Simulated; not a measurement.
What DFT gives for KH$_{2}$N

```
H K N
1.0
     4.64134    0.00000    0.00000
     0.00000    3.95111    0.00000
    -0.63646    0.00000    6.26585
H K N
4 2 2
Direct
  0.29000 0.04000 0.88000
  0.71000 0.54000 0.12000
  0.71000 0.96000 0.12000
  0.29000 0.46000 0.88000
  0.22800 0.25000 0.29500
  0.77200 0.75000 0.70500
  0.28900 0.25000 0.77800
  0.71100 0.75000 0.22200
```

Level: PBE, no spin polarisation; 420 eV; 6×7×4 Γ-centred mesh; fermi-dirac occupations (width 0.0111 eV); the program, fixed geometry.

Problem. What is the character of the valence top and the conduction bottom?

Solution. Within 0.7 eV of the edges, the states project mainly on N p (93 %) below the gap and on K s (58 %) and N s (20 %) above it.

Problem. What does the stress say?

Solution. The pressure is -2.2 GPa (compression positive), so with the atoms held at these fractions the cell would first shrink. The principal stresses -4.4, -1.8, -0.4 GPa differ, so its shape would change too.

Problem. Is it stable against the elements?

Solution. -0.32 eV an atom against the elements' usual phases (free molecules for gases, crystals otherwise, with no correction for O₂ or N₂), so it is bound against them; other compounds may still compete. Relaxing would lower it.

Problem. Is there a gap, and of what kind?

Solution. The gap is 1.86 eV, direct at the points sampled.

Origin: a database entry at a rescaled volume.

Cost: the run behind this (8 atoms in its input) took 79 s (wall time) on one thread (processor not recorded). The program was a development build.
